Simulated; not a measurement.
# GdCoSi (P4/nmm): a vacancy on Gd

What happens around a vacancy on Gd in GdCoSi (P4/nmm)? The defect sits in a supercell of 24 host atoms, whose cell is held.

All numbers below are computed with an electronic-structure code (DFT PBE, scalar-relativistic, plane waves, PAW).

1 further run of the same task is left out (set aside as unsound or not needed). Runs told in other sessions of the task aren't counted.

## (1) Starting point

The cell holds 23 atoms (Co8Gd7Si8): a = 7.889 Å, b = 7.889 Å, c = 8.839 Å, α = 116.51°, β = 116.51°, γ = 90.00°.

Coordinates:

```xyz
23
Lattice="-7.8895 0.0000 0.0000 0.0000 -7.8895 0.0000 3.9447 3.9447 6.8562" Properties=species:S:1:pos:R:3 pbc="T T T"
Co   -3.9447   -3.9447    0.0000
Co   -3.9447    0.0000    0.0000
Co    0.0000   -3.9447    0.0000
Co    0.0000    0.0000    0.0000
Co   -5.9171   -5.9171    0.0000
Co   -5.9171   -1.9724    0.0000
Co   -1.9724   -5.9171    0.0000
Co   -1.9724   -1.9724    0.0000
Gd   -3.9447   -5.9171    2.2050
Gd    0.0000   -1.9724    2.2050
Gd    0.0000   -5.9171    2.2050
Gd   -1.9724   -3.9447    4.6512
Gd   -1.9724    0.0000    4.6512
Gd    1.9724   -3.9447    4.6512
Gd    1.9724    0.0000    4.6512
Si    0.0000   -1.9724    5.6056
Si    0.0000    1.9724    5.6056
Si   -3.9447   -1.9724    5.6056
Si   -3.9447    1.9724    5.6056
Si   -1.9724   -3.9447    1.2507
Si   -1.9724    0.0000    1.2507
Si   -5.9171   -3.9447    1.2507
Si   -5.9171    0.0000    1.2507
```

The host was relaxed before at PBE: a = 3.945 Å, b = 3.945 Å, c = 6.856 Å, α = 90.00°, β = 90.00°, γ = 90.00° (conventional cell), 17.782 Å³/atom.

Places, in fractions of the supercell: a vacancy on Gd at (0.661, 0.411, 0.322). The start keeps the symmetry of the ideal site.

## (2) The perfect crystal in the supercell of 24 atoms

input.yaml

```yaml
crystal:
  lattice:
    - [-7.8894986616, 0.0, 0.0]
    - [0.0, -7.8894986616, 0.0]
    - [3.9447493308, 3.9447493308, 6.8562205352]
  atoms:
    - { symbol: Co, position: [0.5, 0.5, 0.0], spin: -0.16 }
    - { symbol: Co, position: [0.5, 0.0, 0.0], spin: -0.16 }
    - { symbol: Co, position: [0.0, 0.5, 0.0], spin: -0.16 }
    - { symbol: Co, position: [0.0, 0.0, 0.0], spin: -0.16 }
    - { symbol: Co, position: [0.75, 0.75, 0.0], spin: -0.16 }
    - { symbol: Co, position: [0.75, 0.25, 0.0], spin: -0.16 }
    - { symbol: Co, position: [0.25, 0.75, 0.0], spin: -0.16 }
    - { symbol: Co, position: [0.25, 0.25, 0.0], spin: -0.16 }
    - { symbol: Gd, position: [0.660801475, 0.410801475, 0.3216029499], spin: 7.74 }
    - { symbol: Gd, position: [0.660801475, 0.910801475, 0.3216029499], spin: 7.74 }
    - { symbol: Gd, position: [0.160801475, 0.410801475, 0.3216029499], spin: 7.74 }
    - { symbol: Gd, position: [0.160801475, 0.910801475, 0.3216029499], spin: 7.74 }
    - { symbol: Gd, position: [0.589198525, 0.839198525, 0.6783970501], spin: 7.74 }
    - { symbol: Gd, position: [0.589198525, 0.339198525, 0.6783970501], spin: 7.74 }
    - { symbol: Gd, position: [0.089198525, 0.839198525, 0.6783970501], spin: 7.74 }
    - { symbol: Gd, position: [0.089198525, 0.339198525, 0.6783970501], spin: 7.74 }
    - { symbol: Si, position: [0.4087937146, 0.6587937146, 0.8175874291] }
    - { symbol: Si, position: [0.4087937146, 0.1587937146, 0.8175874291] }
    - { symbol: Si, position: [0.9087937146, 0.6587937146, 0.8175874291] }
    - { symbol: Si, position: [0.9087937146, 0.1587937146, 0.8175874291] }
    - { symbol: Si, position: [0.3412062854, 0.5912062854, 0.1824125709] }
    - { symbol: Si, position: [0.3412062854, 0.0912062854, 0.1824125709] }
    - { symbol: Si, position: [0.8412062854, 0.5912062854, 0.1824125709] }
    - { symbol: Si, position: [0.8412062854, 0.0912062854, 0.1824125709] }
basis:
  ecutwfc: 420
  xc_grid: 2
kpoints:
  mp_grid: { grid: [3, 3, 3], shift: [0.0, 0.0, 0.0] }
hamiltonian:
  xc: pbe
scf:
  occupations: { method: gaussian, width: 0.05 }
  lower_state_search: "off"
output:
  forces: true
  stress: true
  eigenvalues: true
  populations: true
magnetization:
  spin_polarized: true
```

Run with:

```bash
> dft run input.yaml --threads 8 --pin off --max-ram 14336MiB --backend cpu --events-out ev --progress --plain --runs-dir out
```

The program printed:

```text
Warning: RAYON_NUM_THREADS=8 ignored (pool sized by the plan → 8); use --threads N
Gd: projections on atomic orbitals take those of the free atom [Kr 4d10] 4f7 5s2 5p6 5d1 6s2, of charge +0.00 (hamiltonian.pseudopotentials.projection_atoms); the dataset's partial waves leave at most 2.5e-4 of an orbital's norm unspanned inside its sphere
Engine: dft, aarch64-unknown-linux-gnu
Pseudopotentials: kind: paw
Pseudopotential: Co, paw, valence charge 17, recommended cutoff 420 eV (normal), Co.paw
Pseudopotential: Gd, paw, valence charge 18, recommended cutoff 420 eV (normal), Gd.paw
Pseudopotential: Si, paw, valence charge 4, recommended cutoff 420 eV (normal), Si.paw
Functional definition: PBE
  parameter kappa = 0.804
  parameter beta = 0.06672455060314922
  exchange = pbe_x(kappa = kappa, mu = beta*pi^2/3)
  correlation = pbe_c(beta = beta)
Crystal: 24 atoms, lattice volume = 426.760 Å³
Basis set: ecut = 420 eV, 8355 PW (Γ), exchange–correlation on 108×108×120 points (8 copies of the dense FFT grid, shifted against one another)
Bands: 226, of which v1, the nominal top of the filled ones, is band 156 counted from 1 (155 counted from 0)
Symmetry: 64 space group operations
Space group: P4/nmm (ITA 129), of the structure as read, at distance tolerance 7.5e-5 Å
Magnetic group: BNS 129.411 (UNI 1071), of the structure as read, at distance tolerance 7.5e-5 Å
k-points: 6 of 27
Non-local potential: Co, projectors of the file, l = 0: 3, l = 1: 2, l = 2: 3, l = 3: 1
Non-local potential: Gd, projectors of the file, l = 0: 3, l = 1: 2, l = 2: 2, l = 3: 3
Non-local potential: Si, projectors of the file, l = 0: 2, l = 1: 2, l = 2: 2
PAW form: soft (Blöchl's): semilocal exchange-correlation on the pseudo side does not see the compensation charge
PAW one-centre angular grid: Co, 590 points (default); XC on 64 Gauss nodes
PAW one-centre angular grid: Gd, 590 points (default); XC on 64 Gauss nodes
PAW one-centre angular grid: Si, 110 points (default); XC on 64 Gauss nodes
Initial density: superposition of atomic densities (chi_scale 0.1, normalization cell, long waves kept (reshape's long-wave potential 0.08 eV rms))
Starting moments: Σ|m| = 63.2 μB on 16 of 24 sites
Initial wavefunctions: pseudopotential atomic-orbital guess
Functional: x = pbe(κ = 0.804, μ = 0.2195149727645171), c = pbe(β = 0.06672455060314922)
SCF iter   1: F=—  HF=-120757.682980 eV  |F-HF|=—  |Δ(HF+E_count)|=         —  Δρ=2.22e-1 (↑1.89e-1 ↓2.22e-1)  dr2=1.03e2  dr2_m=1.33e2  M=59.519 μB ∫|m|=63.953 μB  β_m=1.00  ethr=3.10e-3  ⟨swp⟩=5.8  Hψ=10328  notcnv=0  defer=33
preconditioner: auto → Kerker (q_TF=auto, 2.590 Å⁻¹)  [metal: Δε(μ)=0.037 eV  Ē_g=8.776 eV  σ=0.050 eV  W_gap=0.39  n_scr=128 (ndim 8)  ℏωp=27.4 eV  f_vac=0.000  D(μ)=12.99/eV (n_scr^D=88)]
spin=Collinear: Kerker preconditioning applied to the charge; magnetization (m = ρ↑ − ρ↓) channel mixes plain (no charge-response kernel on spin).
SCF iter   2: F=—  HF=-120734.564835 eV  |F-HF|=—  |Δ(HF+E_count)|=    2.31e1  Δρ=9.52e-2 (↑9.52e-2 ↓8.25e-2)  dr2=1.29e2  dr2_m=1.83e0  M=57.209 μB ∫|m|=59.408 μB  β_m=0.30  ethr=3.10e-3  ⟨swp⟩=3.1  Hψ=6243  notcnv=0  defer=397
SCF iter   3: F=—  HF=-120751.861540 eV  |F-HF|=—  |Δ(HF+E_count)|=    1.73e1  Δρ=2.82e-2 (↑1.63e-2 ↓2.82e-2)  dr2=4.21e0  dr2_m=4.66e-1  M=57.986 μB ∫|m|=60.218 μB  β_m=0.30  ethr=3.10e-3  ⟨swp⟩=3.0  Hψ=5205  notcnv=0  defer=411
SCF iter   4: F=—  HF=-120762.000974 eV  |F-HF|=—  |Δ(HF+E_count)|=    1.01e1  Δρ=2.30e-2 (↑1.79e-2 ↓2.30e-2)  dr2=8.37e0  dr2_m=3.21e-1  M=56.885 μB ∫|m|=60.326 μB  β_m=1.00  ethr=1.35e-3  ⟨swp⟩=2.8  Hψ=4697  notcnv=0  defer=398
SCF iter   5: F=—  HF=-120765.651039 eV  |F-HF|=—  |Δ(HF+E_count)|=    3.65e0  Δρ=1.15e-2 (↑1.15e-2 ↓1.08e-2)  dr2=2.11e0  dr2_m=3.96e-3  M=56.966 μB ∫|m|=60.129 μB  β_m=0.30  ethr=1.35e-3  ⟨swp⟩=2.7  Hψ=3709  notcnv=0  defer=398
SCF iter   6: F=—  HF=-120768.261935 eV  |F-HF|=—  |Δ(HF+E_count)|=    2.61e0  Δρ=4.27e-3 (↑4.27e-3 ↓2.71e-3)  dr2=1.30e-1  dr2_m=2.80e-2  M=57.330 μB ∫|m|=59.955 μB  β_m=0.30  ethr=6.76e-4  ⟨swp⟩=2.5  Hψ=3901  notcnv=0  defer=392
Mixer restart at iter 6: flushing history
spin-set hold released at iteration 6 (site moments contracting): the magnetisation degrees of freedom join the quasi-Newton model from the next iteration; the mixer history was flushed
SCF iter   7: F=—  HF=-120769.621596 eV  |F-HF|=—  |Δ(HF+E_count)|=    1.36e0  Δρ=4.75e-3 (↑1.14e-3 ↓4.75e-3)  dr2=5.20e-2  dr2_m=2.61e-2  M=57.519 μB ∫|m|=59.982 μB  β_m=0.64  ethr=4.15e-5  ⟨swp⟩=2.3  Hψ=4650  notcnv=0  defer=392
SCF iter   8: F=—  HF=-120771.867172 eV  |F-HF|=—  |Δ(HF+E_count)|=    2.25e0  Δρ=4.04e-2 (↑3.14e-2 ↓4.04e-2)  dr2=2.06e1  dr2_m=1.04e-1  M=56.058 μB ∫|m|=59.746 μB  β_m=0.40  ethr=1.67e-5  ⟨swp⟩=4.0  Hψ=6495  notcnv=0  defer=392  recentre
SCF iter   9: F=—  HF=-120770.991911 eV  |F-HF|=—  |Δ(HF+E_count)|=   8.75e-1  Δρ=3.44e-3 (↑1.49e-3 ↓3.44e-3)  dr2=8.97e-2  dr2_m=5.16e-3  M=57.739 μB ∫|m|=60.006 μB  β_m=0.56  ethr=1.67e-5  ⟨swp⟩=3.0  Hψ=6091  notcnv=0  defer=396
[... 1 line left out ...]
SCF iter  11: F=—  HF=-120770.989894 eV  |F-HF|=—  |Δ(HF+E_count)|=   1.12e-3  Δρ=6.42e-4 (↑2.64e-4 ↓6.42e-4)  dr2=4.20e-3  dr2_m=1.90e-4  M=57.699 μB ∫|m|=60.015 μB  β_m=0.59  ethr=1.23e-5  ⟨swp⟩=2.7  Hψ=3244  notcnv=0  defer=396
SCF iter  12: F=—  HF=-120770.989536 eV  |F-HF|=—  |Δ(HF+E_count)|=   3.59e-4  Δρ=1.46e-4 (↑1.46e-4 ↓1.24e-4)  dr2=2.25e-4  dr2_m=1.39e-5  M=57.684 μB ∫|m|=60.030 μB  β_m=0.80  ethr=1.35e-6  ⟨swp⟩=2.0  Hψ=3354  notcnv=0  defer=396
SCF iter  13: F=—  HF=-120770.989578 eV  |F-HF|=—  |Δ(HF+E_count)|=   4.23e-5  Δρ=2.16e-4 (↑1.27e-4 ↓2.16e-4)  dr2=4.73e-4  dr2_m=1.04e-5  M=57.687 μB ∫|m|=60.035 μB  β_m=0.80  ethr=7.22e-8  ⟨swp⟩=2.1  Hψ=3813  notcnv=0  defer=396
SCF iter  14: F=—  HF=-120770.989594 eV  |F-HF|=—  |Δ(HF+E_count)|=   1.64e-5  Δρ=1.14e-4 (↑7.06e-5 ↓1.14e-4)  dr2=1.41e-4  dr2_m=2.21e-6  M=57.686 μB ∫|m|=60.036 μB  β_m=0.89  ethr=7.22e-8  ⟨swp⟩=1.9  Hψ=2383  notcnv=0  defer=396
SCF iter  15: F=—  HF=-120770.989592 eV  |F-HF|=—  |Δ(HF+E_count)|=   2.49e-6  Δρ=2.90e-5 (↑2.70e-5 ↓2.90e-5)  dr2=1.52e-5  dr2_m=1.45e-8  M=57.683 μB ∫|m|=60.037 μB  β_m=0.73  ethr=4.53e-8  ⟨swp⟩=1.1  Hψ=2317  notcnv=0  defer=396
SCF iter  16: F=—  HF=-120770.990389 eV  |F-HF|=—  |Δ(HF+E_count)|=   7.97e-4  Δρ=7.21e-6 (↑7.21e-6 ↓3.32e-6)  dr2=2.71e-7  dr2_m=9.73e-8  M=57.681 μB ∫|m|=60.037 μB  β_m=0.86  ethr=4.86e-9  ⟨swp⟩=1.5  Hψ=2581  notcnv=0  defer=396
SCF iter  17: F=—  HF=-120770.990389 eV  |F-HF|=—  |Δ(HF+E_count)|=   1.95e-7  Δρ=1.32e-5 (↑1.32e-5 ↓1.12e-5)  dr2=2.37e-6  dr2_m=5.97e-9  M=57.681 μB ∫|m|=60.038 μB  β_m=0.86  ethr=3.21e-11  ⟨swp⟩=11.9  Hψ=13544  notcnv=0
SCF iter  18: F=—  HF=-120770.990389 eV  |F-HF|=—  |Δ(HF+E_count)|=   2.36e-8  Δρ=1.37e-5 (↑5.32e-6 ↓1.37e-5)  dr2=1.53e-6  dr2_m=7.50e-8  M=57.679 μB ∫|m|=60.039 μB  β_m=0.79  ethr=8.68e-11  ⟨swp⟩=2.0  Hψ=4199  notcnv=0
SCF iter  19: F=—  HF=-120770.990389 eV  |F-HF|=—  |Δ(HF+E_count)|=   3.68e-8  Δρ=6.62e-6 (↑2.46e-6 ↓6.62e-6)  dr2=3.69e-7  dr2_m=1.82e-8  M=57.679 μB ∫|m|=60.039 μB  β_m=0.71  ethr=8.68e-11  ⟨swp⟩=1.9  Hψ=2669  notcnv=0
SCF iter  20: F=-120770.990389 eV  HF=-120770.990389 eV  |F-HF|=9.31e-10  |Δ(HF+E_count)|=   1.96e-8  Δρ=2.61e-7 (↑2.10e-7 ↓2.61e-7)  dr2=9.57e-10  dr2_m=7.59e-11  M=57.679 μB ∫|m|=60.039 μB  ethr=3.21e-11  ⟨swp⟩=2.6  Hψ=7234  notcnv=0
SCF 1 converged in 20 iterations: F = -120770.990389 eV  dr2 = 9.57e-10
SCF converged after 20 iterations
Magnetization: 57.6793 μB (184.8396 up, 127.1604 down)
Absolute magnetization: 60.0414 μB (∫|ρ↑−ρ↓|, with the PAW one-centre terms)
Spin contamination: 0.7348 ħ² per cell (⟨S²⟩ above its minimum at these occupations)
Per-site moments (μB) at R_I (Å): [(-0.12027005657016007, 0.9633808603790192), (-0.12027005657016004, 0.9633808603790192), (-0.12027005657015985, 0.9633808603790189), (-0.12027005657015978, 0.9633808603790189), (-0.1202700565701596, 0.9633808603790192), (-0.12027005657015954, 0.9633808603790192), (-0.1202700565701594, 0.9633808603790189), (-0.12027005657015936, 0.9633808603790189), (7.036301823428466, 1.2160882115767078), (7.036301823428465, 1.2160882115767075), (7.0363018234284676, 1.2160882115767073), (7.036301823428466, 1.2160882115767073), (7.036301823428467, 1.2160882115767073), (7.036301823428467, 1.2160882115767075), (7.036301823428468, 1.2160882115767073), (7.036301823428467, 1.2160882115767075), (-0.01692165324092468, 0.9633808603790192), (-0.016921653240925053, 0.9633808603790192), (-0.016921653240924678, 0.9633808603790189), (-0.01692165324092499, 0.9633808603790189), (-0.016921653240924445, 0.9633808603790192), (-0.016921653240924827, 0.9633808603790192), (-0.01692165324092457, 0.9633808603790189), (-0.01692165324092475, 0.9633808603790189)]
Free energy (F): -120770.990389 eV
Harris-Foulkes:  -120770.990389 eV  (|F-HF|=9.31e-10)
Internal energy: -120770.969028 eV  (E = F + TS)
E sigma→0 (E₀):  -120770.979708 eV
Entropy (-TS):   -0.021361 eV (-0.890 meV/atom)
Fermi energy:    14.132156 eV
--- Per-component energies (eV) ---
  E_band       = -2229.513212
  E_kinetic    = 7234.374393
  E_local      = -50536.215848  (includes V_loc(G=0)·N_el)
  E_nonlocal   = 6133.359844
  E_hartree    = 21886.356964
  E_xc         = -3606.112913
  E_vxc        = -4074.245774  (∫ρ·V_xc dr)
  E_paw        = -67814.934613  (= ΣΔE_a)
  E_vpaw       = -4759.495250  (= ΣTr[D̂ρ^β])
  E_aug_tail   = 0.000789  (compensation charges beyond the density's cutoff)
  E_ewald      = -34067.797644
  E_smearing   = -0.021361  (= −TS)
  E_closure    = 0.000000  (closes the sum)
  Σ components = -120770.990389   (vs F -120770.990389, Δ=0.00e0)
--- Forces (eV/Å), atoms counted from 1 ---
  atom   1  Co    -0.00000000     0.00000000     0.00000000
  atom   2  Co     0.00000000    -0.00000000    -0.00000000
  atom   3  Co    -0.00000000     0.00000000     0.00000000
  atom   4  Co    -0.00000000    -0.00000000     0.00000000
  atom   5  Co    -0.00000000     0.00000000     0.00000000
  atom   6  Co    -0.00000000    -0.00000000    -0.00000000
  atom   7  Co     0.00000000     0.00000000     0.00000000
  atom   8  Co     0.00000000    -0.00000000     0.00000000
  atom   9  Gd    -0.00000000     0.00000000     0.02174019
  atom  10  Gd    -0.00000000     0.00000000     0.02174019
  atom  11  Gd     0.00000000     0.00000000     0.02174019
  atom  12  Gd     0.00000000     0.00000000     0.02174019
  atom  13  Gd    -0.00000000     0.00000000    -0.02174019
  atom  14  Gd     0.00000000     0.00000000    -0.02174019
  atom  15  Gd     0.00000000     0.00000000    -0.02174019
  atom  16  Gd     0.00000000     0.00000000    -0.02174019
  atom  17  Si     0.00000000     0.00000000    -0.00670137
  atom  18  Si     0.00000000    -0.00000000    -0.00670137
  atom  19  Si     0.00000000    -0.00000000    -0.00670137
  atom  20  Si     0.00000000    -0.00000000    -0.00670137
  atom  21  Si     0.00000000    -0.00000000     0.00670137
  atom  22  Si    -0.00000000     0.00000000     0.00670137
  atom  23  Si     0.00000000     0.00000000     0.00670137
  atom  24  Si    -0.00000000     0.00000000     0.00670137
  max |Σ_I F_I| component: 1.39e-17 eV/Å
--- Stress (GPa, compression-positive) ---
       -0.002538       0.000000       0.000000
        0.000000      -0.002538       0.000000
        0.000000      -0.000000       0.241072
  P = ⅓ Tr σ = 0.0787 GPa (0.787 kbar)
--- Band table (eV; the first three rows and the last of 12) ---
  k-point 0 ↑: bands = ["-80.7076", "-80.7035", "-80.7035", "-80.7035", "-80.7035", "-80.7035", "-80.7035", "-80.6995", "-44.0769", "-44.0769", "-44.0713", "-44.0713", "-44.0482", "-44.0482", "-44.0482", "-44.0482", "-44.0475", "-44.0475", "-44.0475", "-44.0475", "-44.0238", "-44.0238", "-44.0193", "-44.0193", "-43.9127", "-43.9076", "-43.9076", "-43.9076", "-43.9076", "-43.9075", "-43.9075", "-43.9026", "-30.6209", "-30.5988", "-30.5988", "-30.5988", "-30.5988", "-30.5921", "-30.5921", "-30.5905", "-8.2772", "-8.2772", "-8.2772", "-8.2772", "-8.2588", "-8.2588", "-8.2259", "-8.0671", "-8.0671", "-8.0654", "-8.0654", "-8.0629", "-8.0629", "-8.0057", "-8.0057", "-8.0057", "-8.0057", "-7.9918", "-7.9817", "-7.9817", "-7.9817", "-7.9817", "-7.9405", "-7.9405", "4.0144", "5.9753", "5.9753", "5.9753", "5.9753", "6.1407", "6.2582", "6.2582", "9.0533", "9.0533", "9.2462", "9.3019", "9.3019", "9.3019", "9.3019", "9.7660", "9.7660", "9.7660", "9.7660", "9.7685", "9.7844", "9.7865", "9.7865", "9.7924", "9.8004", "9.8004", "9.8066", "9.8066", "9.8066", "9.8066", "9.8138", "9.8138", "9.8152", "9.8152", "9.8152", "9.8152", "9.8247", "9.8247", "9.8265", "9.8265", "9.8417", "9.8417", "9.8417", "9.8417", "9.8417", "9.8417", "9.8421", "9.8421", "9.8485", "9.8486", "9.8486", "9.8521", "9.8521", "9.8521", "9.8521", "9.8534", "9.8600", "9.8600", "9.8644", "9.8664", "9.8664", "9.8756", "9.8756", "9.8797", "9.8797", "9.8797", "9.8797", "9.9226", "9.9226", "9.9226", "9.9226", "10.4646", "11.0150", "11.0150", "11.1235", "11.1235", "11.1235", "11.1235", "11.1794", "11.1794", "11.1794", "11.1794", "11.3687", "11.6549", "11.7421", "11.7421", "11.7809", "11.7809", "12.1588", "12.1588", "12.1712", "12.1712", "12.2000", "12.2000", "12.2000", "12.2000", "12.2133", "12.2133", "12.5146", "12.5146", "12.5146", "12.5146", "12.5743", "12.5743", "12.5743", "12.5743", "12.9437", "12.9437", "12.9530", "13.0612", "13.0612", "13.2741", "13.2741", "13.2939", "13.8534", "13.8534", "13.9533", "13.9533", "13.9533", "13.9533", "13.9575", "14.1484", "14.1994", "14.2326", "14.2326", "14.2326", "14.2326", "14.3931", "14.3931", "14.4343", "15.0159", "15.0159", "15.0159", "15.0159", "16.0223", "16.6339", "16.6339", "16.7068", "17.0911", "17.0911", "17.4165", "17.4544", "17.4544", "17.6069", "17.6069", "17.6069", "17.6069", "18.2446", "18.2446", "18.2446", "18.2446", "18.6874", "18.6874", "18.7405", "18.7405", "18.7405", "18.7405", "18.7620", "18.9667", "18.9667", "19.1044", "19.1044"]
[... 3 lines left out ...]
--- Löwdin populations: 24 sites ---
  site symbol       q [e]    m [muB]
     0     Co     16.5310    -0.1186
     1     Co     16.5310    -0.1186
     2     Co     16.5310    -0.1186
     3     Co     16.5310    -0.1186
     4     Co     16.5310    -0.1186
     5     Co     16.5310    -0.1186
     6     Co     16.5310    -0.1186
     7     Co     16.5310    -0.1186
     8     Gd     17.8772     7.3305
     9     Gd     17.8772     7.3305
    10     Gd     17.8772     7.3305
    11     Gd     17.8772     7.3305
    12     Gd     17.8772     7.3305
    13     Gd     17.8772     7.3305
    14     Gd     17.8772     7.3305
    15     Gd     17.8772     7.3305
    16     Si      4.3296    -0.0176
    17     Si      4.3296    -0.0176
    18     Si      4.3296    -0.0176
    19     Si      4.3296    -0.0176
    20     Si      4.3296    -0.0176
    21     Si      4.3296    -0.0176
    22     Si      4.3296    -0.0176
    23     Si      4.3296    -0.0176
  spilling = 0.006723 (of n_electrons = 312.000000)
```

Wall time 29 s (8 threads of Arm Neoverse V1, shared host); peak memory 3.4 GiB.

This gives: volume 17.782 Å³/atom, pressure 0.08 GPa, no gap, spin moments in the atoms' spheres Co -0.12; Gd 7.04 μB.

## (3) Charge 0, atoms relaxed

Edit input.yaml of step 2 so:

```diff
@@ -14,3 +14,2 @@
     - { symbol: Co, position: [0.25, 0.25, 0.0], spin: -0.16 }
-    - { symbol: Gd, position: [0.660801475, 0.410801475, 0.3216029499], spin: 7.74 }
     - { symbol: Gd, position: [0.660801475, 0.910801475, 0.3216029499], spin: 7.74 }
@@ -42,6 +41,14 @@
   forces: true
-  stress: true
+  stress: false
   eigenvalues: true
   populations: true
+  write_density: true
+  write_potential: true
+  elf: true
+  volumetric_format: npy
 magnetization:
   spin_polarized: true
+relax:
+  adjacent_minimum: "off"
+  f_tol: 0.03
+  max_steps: 40
```

Run with:

```bash
> dft run input.yaml --threads 8 --pin off --max-ram 14336MiB --backend cpu --events-out ev --progress --plain --runs-dir out
```

The program printed (excerpt; [...] marks lines left out):

```text
Warning: RAYON_NUM_THREADS=8 ignored (pool sized by the plan → 8); use --threads N
Gd: projections on atomic orbitals take those of the free atom [Kr 4d10] 4f7 5s2 5p6 5d1 6s2, of charge +0.00 (hamiltonian.pseudopotentials.projection_atoms); the dataset's partial waves leave at most 2.5e-4 of an orbital's norm unspanned inside its sphere
[...]
[... 5 set-up lines as earlier in the session ...]
[...]
Crystal: 23 atoms, lattice volume = 426.760 Å³
Basis set: ecut = 420 eV, 8355 PW (Γ), exchange–correlation on 108×108×120 points (8 copies of the dense FFT grid, shifted against one another)
[...]
spin=Collinear: Kerker preconditioning applied to the charge; magnetization (m = ρ↑ − ρ↓) channel mixes plain (no charge-response kernel on spin).
[...]
spin-set hold released at iteration 8 (site moments contracting): the magnetisation degrees of freedom join the quasi-Newton model from the next iteration; the mixer history was flushed
[...]
relax step   1: F+E_penalty+E_count = -111435.65906776 eV  Δ(F+E_penalty+E_count) = +0.000e0 eV  max|allowed force component| = 5.820e-1 eV/Å  Δτ_max = 0.0000 Å  (22 SCF iters, dr2 threshold 2.25e-5 eV, accepted)
[...]
Starting moments: Σ|m| = 55.46 μB on 15 of 23 sites; this step starts from the density that it was given
[...]
spin=Collinear: Kerker preconditioning applied to the charge; magnetization (m = ρ↑ − ρ↓) channel mixes plain (no charge-response kernel on spin).
[...]
SCF iter   9: F=—  HF=-111435.721903 eV  |F-HF|=—  |Δ(HF+E_count)|=   3.55e-6  Δρ=7.82e-5 (↑6.17e-5 ↓7.82e-5)  dr2=3.23e-5  dr2_m=1.36e-5  M=50.471 μB ∫|m|=51.276 μB  β_m=0.82  ethr=7.34e-8  ⟨swp⟩=2.1  Hψ=3122  notcnv=0  defer=353
```

(Continued in part 2 of 2.)
